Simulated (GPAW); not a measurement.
# Ta3Ru (Fm-3m) in GPAW: further runs

Runs on Ta3Ru. Level: PBEsol. Tasks: band structure.

All numbers are computed with GPAW 26.7.0; they aren't measurements. Logs are shortened: lines on timing, memory, paths and dates and some standing lists are left out, and cuts for length are marked. The log counts tension as positive stress, the text compression.

## Step 1: The crystal as given

It takes space group Fm-3m (No. 225, cubic). Conventional cell: a = 6.437 Å, b = 6.437 Å, c = 6.437 Å, α = 90.00°, β = 90.00°, γ = 90.00°. Around Ta (site symmetry m-3m) lie 8 Ta at 2.79 Å. Ta (site symmetry -43m) has 4 Ta at 2.79 Å and 4 Ru at 2.79 Å as nearest neighbours. Ru (site symmetry m-3m) has 8 Ta at 2.79 Å as nearest neighbours.

The cell comes from a database or a generator and needn't be the stable form of this composition.

## Step 2: Band structure, PBEsol

The input, run.py:

```python
from ase import Atoms
from ase.dft.bandgap import bandgap
from ase.io import write
from ase.units import GPa
from gpaw import GPAW, PW, setup_paths

setup_paths.insert(0, '.')

atoms = Atoms(['Ta', 'Ta', 'Ta', 'Ru'],
              cell=[[0.0, 3.21828661, 3.21828661],
                    [3.21828661, 0.0, 3.21828661],
                    [3.21828661, 3.21828661, 0.0]],
              scaled_positions=[[0.5, 0.5, 0.5],
                                [0.75, 0.75, 0.75],
                                [0.25, 0.25, 0.25],
                                [0.0, 0.0, 0.0]],
              pbc=True)

calc = GPAW(mode=PW(600),
            xc='PBEsol',
            kpts={'size': (7, 7, 7), 'gamma': True},
            occupations={'name': 'fermi-dirac', 'width': 0.05},
            nbands=49,
            convergence={'density': 1e-05, 'energy': 1e-05},
            maxiter=150,
            txt='gpaw.txt')
atoms.calc = calc
energy = atoms.get_potential_energy()
forces = atoms.get_forces()
stress = atoms.get_stress()
calc.write('gs.gpw')
write('result.traj', atoms)
print(f'Energy: {energy:.6f} eV')
print('Forces (eV/A):')
print(forces.round(4))
print('Stress (GPa):', (stress / GPa).round(3))
print('Fermi level:', round(calc.get_fermi_level(), 4), 'eV')
print(f'Gap: {bandgap(calc)[0]:.4f} eV, direct: {bandgap(calc, direct=True)[0]:.4f} eV')

path = atoms.cell.bandpath('GXWKGLUWLK,UX', npoints=100, eps=1e-4)
bs_calc = calc.fixed_density(kpts=path, symmetry='off', nbands=68,
                             convergence={'bands': 'CBM+6.0', 'eigenstates': 1e-6}, txt='bands.txt')
bs = bs_calc.band_structure()
bs.write('bs.json')
print(f'Gap on the path: {bandgap(bs_calc)[0]:.4f} eV')
```

Potentials or basis: PAW data sets generated in the run's folder for this functional, pw.

Command:

```bash
gpaw-setup -f PBEsol Ru Ta
OMP_NUM_THREADS=1 python run.py
```

gpaw.txt:

```text
__  _  _
 | _ |_)|_||  |
 |__||  | ||/\| - 26.7.0

Input parameters:
  mode=PW(ecut=600.0),
  convergence={'density': 1e-05, 'energy': 1e-05},
  kpts=MonkhorstPack(size=(7, 7, 7), gamma=True),
  maxiter=150,
  nbands=49,
  occupations=Occupations(name='fermi-dirac', width=0.05),
  xc=XC(name='PBEsol')

Diagonalizing LCAO Hamiltonian
Converting LCAO to pw mode

                      Ta

                 Ta

            Ta

       Ru

Atoms  # Å, Bohr magnetons
|   | symbol |        x |        y |        z |    initial magnetic moments |
|---|--------|----------|----------|----------|-----------------------------|
| 0 |     Ta | 3.218287 | 3.218287 | 3.218287 | ( 0.0000,  0.0000,  0.0000) |
| 1 |     Ta | 4.827430 | 4.827430 | 4.827430 | ( 0.0000,  0.0000,  0.0000) |
| 2 |     Ta | 1.609143 | 1.609143 | 1.609143 | ( 0.0000,  0.0000,  0.0000) |
| 3 |     Ru | 0.000000 | 0.000000 | 0.000000 | ( 0.0000,  0.0000,  0.0000) |

Unit cell  # Å
| periodic |        x |        y |        z |  lengths |    angles |
|----------|----------|----------|----------|----------|-----------|
|      yes | 0.000000 | 3.218287 | 3.218287 | 4.551345 | 60.000000 |
|      yes | 3.218287 | 0.000000 | 3.218287 | 4.551345 | 60.000000 |
|      yes | 3.218287 | 3.218287 | 0.000000 | 4.551345 | 60.000000 |

Number of symmetries: 48
Symmetry operations  # r_c * U_cc + t_c -> r_c
|    | kind |            matrix            |
|----|------|------------------------------|
|  0 |  σ   |  1, 0, 0,  1, 0,-1,  1,-1, 0 |
|  1 |  C2  |  1, 0, 0,  1,-1, 0,  1, 0,-1 |
|  2 |  E   |  1, 0, 0,  0, 1, 0,  0, 0, 1 |
|  3 |  σ   |  1, 0, 0,  0, 0, 1,  0, 1, 0 |
|  4 |  C4  |  1, 0,-1,  1, 0, 0,  1,-1, 0 |
|  5 |  S6  |  1, 0,-1,  1,-1, 0,  1, 0, 0 |
|  6 |  σ   |  1, 0,-1,  0, 1,-1,  0, 0,-1 |
|  7 |  C3  |  1, 0,-1,  0, 0,-1,  0, 1,-1 |
|  8 |  S6  |  1,-1, 0,  1, 0, 0,  1, 0,-1 |
|  9 |  C4  |  1,-1, 0,  1, 0,-1,  1, 0, 0 |
| 10 |  C3  |  1,-1, 0,  0,-1, 1,  0,-1, 0 |
| 11 |  σ   |  1,-1, 0,  0,-1, 0,  0,-1, 1 |
| 12 |  σ   |  0, 1, 0,  1, 0, 0,  0, 0, 1 |
| 13 |  C4  |  0, 1, 0,  0, 1,-1, -1, 1, 0 |
| 14 |  C3  |  0, 1, 0,  0, 0, 1,  1, 0, 0 |
| 15 |  S6  |  0, 1, 0, -1, 1, 0,  0, 1,-1 |
| 16 |  C2  |  0, 1,-1,  1, 0,-1,  0, 0,-1 |
| 17 |  σ   |  0, 1,-1,  0, 1, 0, -1, 1, 0 |
| 18 |  S4  |  0, 1,-1,  0, 0,-1,  1, 0,-1 |
| 19 |  C4  |  0, 1,-1, -1, 1, 0,  0, 1, 0 |
| 20 |  C3  |  0, 0, 1,  1, 0, 0,  0, 1, 0 |
| 21 |  σ   |  0, 0, 1,  0, 1, 0,  1, 0, 0 |
| 22 |  S6  |  0, 0, 1,  0,-1, 1, -1, 0, 1 |
| 23 |  C4  |  0, 0, 1, -1, 0, 1,  0,-1, 1 |
| 24 |  S4  |  0, 0,-1,  1, 0,-1,  0, 1,-1 |
| 25 |  C3  |  0, 0,-1,  0, 1,-1,  1, 0,-1 |
| 26 |  C2  |  0, 0,-1,  0,-1, 0, -1, 0, 0 |
| 27 |  S6  |  0, 0,-1, -1, 0, 0,  0,-1, 0 |
| 28 |  S4  |  0,-1, 1,  1,-1, 0,  0,-1, 0 |
| 29 |  C4  |  0,-1, 1,  0, 0, 1, -1, 0, 1 |
| 30 |  C2  |  0,-1, 1,  0,-1, 0,  1,-1, 0 |
| 31 |  σ   |  0,-1, 1, -1, 0, 1,  0, 0, 1 |
| 32 |  C3  |  0,-1, 0,  1,-1, 0,  0,-1, 1 |
| 33 |  S6  |  0,-1, 0,  0, 0,-1, -1, 0, 0 |
| 34 |  S4  |  0,-1, 0,  0,-1, 1,  1,-1, 0 |
| 35 |  C2  |  0,-1, 0, -1, 0, 0,  0, 0,-1 |
| 36 |  C2  | -1, 1, 0,  0, 1, 0,  0, 1,-1 |
| 37 |  S6  | -1, 1, 0,  0, 1,-1,  0, 1, 0 |
| 38 |  S4  | -1, 1, 0, -1, 0, 1, -1, 0, 0 |
| 39 |  C3  | -1, 1, 0, -1, 0, 0, -1, 0, 1 |
[... 75 lines left out ...]
    |   6p |  0.000 |      -1.369 |    1.349 |
    |   5d |  3.000 |      -3.632 |    1.307 |
    |    d |        |      23.579 |    1.307 |

    Using partial waves for Ta as LCAO basis

  Ru:
    name:    Ruthenium
    Z:       44.0
    valence: 16
    core:    28
    charge:  0.0  # [|e|]
    compensation charges:
      type: gauss
      rc: 0.39  # [Å]
      lmax: 2
    cutoffs:
      filter: 2.16  # [Å]
      core: 1.30  # [Å]
    projectors
    | kind |    occ | energy [eV] | rcut [Å] |
    |------|--------|-------------|----------|
    |   4s |  2.000 |     -76.260 |    1.281 |
    |   5s |  1.000 |      -4.265 |    1.281 |
    |   4p |  6.000 |     -46.387 |    1.286 |
    |   5p |  0.000 |      -0.866 |    1.286 |
    |   4d |  7.000 |      -5.218 |    1.254 |
    |    d |        |      21.994 |    1.254 |

    Using partial waves for Ru as LCAO basis

Reference energy: -1395320.459673  # eV

eigensolver:
  PPCG
  Converge bands: occupied
  niter=2

density mixing:
  MSR1-Mixer
  Pratt-step length: 0.05
  Maximum mixing coefficient: 0.75
  Old densities: 10
  SVD Regularization: 0.005
  Good broyden scale: 1.0
  Trust region scale: 1.0
  Backstep threshold: 4.0
  History deletion threshold: 6.0
  Fourier metric: weight=20.0, sigma=0.015

occupation numbers:
  Fermi-Dirac:
    width: 0.0500  # eV

poisson solver:
  ecut: 4800.0  # eV

xc functional:
  name: PBEsol with 2 nearest neighbor stencil

convergence criteria:
- Maximum integral of absolute [dens]ity change: 1e-05 electrons / valence electron
- Maximum [total energy] change in last 3 cyles: 1e-05 eV / valence electron
- Maximum integral of absolute [eigenst]ate change: 4e-08 eV^2 / valence electron
maximum number of iterations: 150

SCF iterations
|iter     | |      energy | eigst |  dens |
|---------|-|-------------|-------|-------|
|iter:   1| |  -45.871688 | +0.15 |       |
|iter:   2| |  -44.446062 | -2.01 | -1.09 |
|iter:   3| |  -43.288473 | -1.88 | -1.18 |
|iter:   4| |  -43.064756 | -2.26 | -1.48 |
|iter:   5| |  -43.020307 | -2.56 | -1.74 |
|iter:   6| |  -43.026291 | -3.91 | -2.27 |
|iter:   7| |  -43.027233 | -4.66 | -2.75 |
|iter:   8| |  -43.027117 | -5.72 | -3.25 |
|iter:   9| |  -43.027116c| -6.80 | -3.81 |
|iter:  10| |  -43.027117c| -8.05c| -4.51 |
|iter:  11| |  -43.027117c| -7.86c| -4.94 |
|iter:  12| |  -43.027117c| -8.75c| -6.01c|

Converged in 12 steps
Energy contributions relative to reference atoms: (reference = -1395320.459673)

Energy contributions:
  Kinetic:          12.571512
  Coulomb:         -18.533081
  Zero:             -0.898111
  External:          0.000000
  Xc:              -36.160998
  Entropy:          -0.012878
  Spinorbit:         0.000000
  ----------------------------
  Free energy:     -43.033556
  Extrapolated:    -43.027117

dipole moment: (-22.622382, -22.622382, -22.622382)  # |e|*Ang

Fermi level: 12.425
Eigenvalues  # (at kpt = [0.000, 0.000, 0.000])
| band index |      eig [eV] | occ [0-2] |
|------------|---------------|-----------|
|          0 |       -60.289 |     2.000 |
|        ... |               |           |
|         20 |         9.702 |     2.000 |
|         21 |         9.702 |     2.000 |
|         22 |        10.558 |     2.000 |
|         23 |        10.558 |     2.000 |
|         24 |        10.558 |     2.000 |
|         25 |        12.227 |     1.963 |
[... 8 lines left out ...]
|         34 |        17.799 |     0.000 |
|         35 |        17.799 |     0.000 |
|        ... |               |           |
|         48 |        29.170 |     0.000 |

No gap
No difference between direct/indirect transitions

Forces  # eV/Ang
|        x |        y |        z |
|----------|----------|----------|
|  0.00000 |  0.00000 |  0.00000 |  # Ta   0
| -0.00000 | -0.00000 | -0.00000 |  # Ta   1
|  0.00000 |  0.00000 | -0.00000 |  # Ta   2
|  0.00000 | -0.00000 | -0.00000 |  # Ru   3

Stress tensor  # eV/Ang^3
|        x |        y |        z |
|----------|----------|----------|
| 0.029679 | 0.000000 | 0.000000 |
| 0.000000 | 0.029679 | 0.000000 |
| 0.000000 | 0.000000 | 0.029679 |

# Writing to gs.gpw (mode='')
```

stdout:

```text
Energy: -43.027117 eV
Forces (eV/A):
[[ 0.  0.  0.]
 [-0. -0. -0.]
 [ 0.  0. -0.]
 [ 0. -0. -0.]]
Stress (GPa): [4.755 4.755 4.755 0.    0.    0.   ]
Fermi level: 12.4247 eV
Gap: 0.0000 eV, direct: 0.0000 eV
Gap on the path: 0.0000 eV
```

Wall time 3.7 min (1 thread of Arm Neoverse V1, shared host); peak memory 0.56 GiB.

What came out:

* Free energy: -43.0336 eV
* Pressure: -4.8 GPa
* Band gap along the path: none (metal or under the smearing width)

Levels at the corners of the path, in eV from the Fermi level:
| point | band 25 | band 26 | band 27 | band 28 | band 29 | band 30 | band 31 | band 32 |
| --- | --- | --- | --- | --- | --- | --- | --- | --- |
| Γ | -1.87 | -0.20 | -0.20 | -0.20 | 0.92 | 0.92 | 4.48 | 4.48 |
| X | -0.25 | -0.25 | 0.36 | 0.75 | 0.75 | 0.78 | 1.47 | 1.47 |
| W | -1.03 | -1.02 | -0.89 | -0.89 | 0.41 | 1.44 | 1.44 | 2.10 |
| K | -1.20 | -0.63 | -0.56 | -0.35 | 0.71 | 0.90 | 1.28 | 2.22 |
| Γ | -1.87 | -0.20 | -0.20 | -0.20 | 0.92 | 0.92 | 4.48 | 4.48 |
| L | -2.30 | -1.91 | -1.49 | -1.49 | 1.61 | 1.61 | 2.59 | 2.59 |
| U | -1.20 | -0.63 | -0.56 | -0.35 | 0.71 | 0.90 | 1.28 | 2.22 |
| W | -1.03 | -1.02 | -0.89 | -0.89 | 0.41 | 1.44 | 1.44 | 2.10 |
| L | -2.30 | -1.91 | -1.49 | -1.49 | 1.61 | 1.61 | 2.59 | 2.59 |
| K | -1.20 | -0.63 | -0.56 | -0.35 | 0.71 | 0.90 | 1.28 | 2.22 |
| U | -1.20 | -0.63 | -0.56 | -0.35 | 0.71 | 0.90 | 1.28 | 2.22 |
| X | -0.25 | -0.25 | 0.36 | 0.75 | 0.75 | 0.78 | 1.47 | 1.47 |

Caveat: spin-orbit coupling is left out, which moves the levels of the heavy elements.

## Step 3: Band structure, PBEsol, spin-orbit coupling, no magnetisation

Changes to run.py since step 2:

```diff
@@ -1 +1,2 @@
+import numpy as np
 from ase import Atoms
@@ -5,2 +6,3 @@
 from gpaw import GPAW, PW, setup_paths
+from gpaw.spinorbit import soc_eigenstates
 
@@ -45 +47,7 @@
 print(f'Gap on the path: {bandgap(bs_calc)[0]:.4f} eV')
+
+soc = soc_eigenstates(bs_calc, theta=90, phi=45)
+np.savetxt('soc_bands.dat', soc.eigenvalues(), fmt='%.4f')
+mesh = soc_eigenstates('gs.gpw', theta=90, phi=45)
+np.savetxt('soc_mesh.dat', mesh.eigenvalues(), fmt='%.4f')
+print('Fermi level with spin-orbit coupling:', round(mesh.fermi_level, 4), 'eV')
```

Potentials or basis: PAW data sets generated in the run's folder for this functional, pw.

Command:

```bash
gpaw-setup -f PBEsol Ru Ta
OMP_NUM_THREADS=1 python run.py
```

It took 3.8 min on 1 thread of Arm Neoverse V1, shared host; peak memory 0.73 GiB.

It converged, with:

- Free energy: -43.0336 eV
- Pressure: -4.8 GPa
- Band gap along the path: none (metal or under the smearing width)

Levels at the corners of the path, in eV from the Fermi level:
```
point  band 54  band 55  band 56  band 57  band 58  band 59
    Γ    -0.25    -0.15    -0.15     0.91     0.91     0.91
    X     0.35     0.57     0.57     0.77     0.78     0.79
    W    -0.97    -0.73    -0.73     0.40     0.40     1.34
    K    -0.58    -0.29    -0.29     0.68     0.68     0.92
    Γ    -0.25    -0.15    -0.15     0.91     0.91     0.91
    L    -1.57    -1.45    -1.45     1.54     1.54     1.64
    U    -0.58    -0.29    -0.29     0.68     0.68     0.92
    W    -0.97    -0.73    -0.73     0.40     0.40     1.34
    L    -1.57    -1.45    -1.45     1.54     1.54     1.64
    K    -0.58    -0.29    -0.29     0.68     0.68     0.92
    U    -0.58    -0.29    -0.29     0.68     0.68     0.92
    X     0.35     0.57     0.57     0.77     0.78     0.79
```

Caveat: spin-orbit coupling was added after a scalar SCF, so levels and gaps hold it while energy, forces, pressure and moments don't; this program's spin-orbit splittings come out too wide for heavy elements.
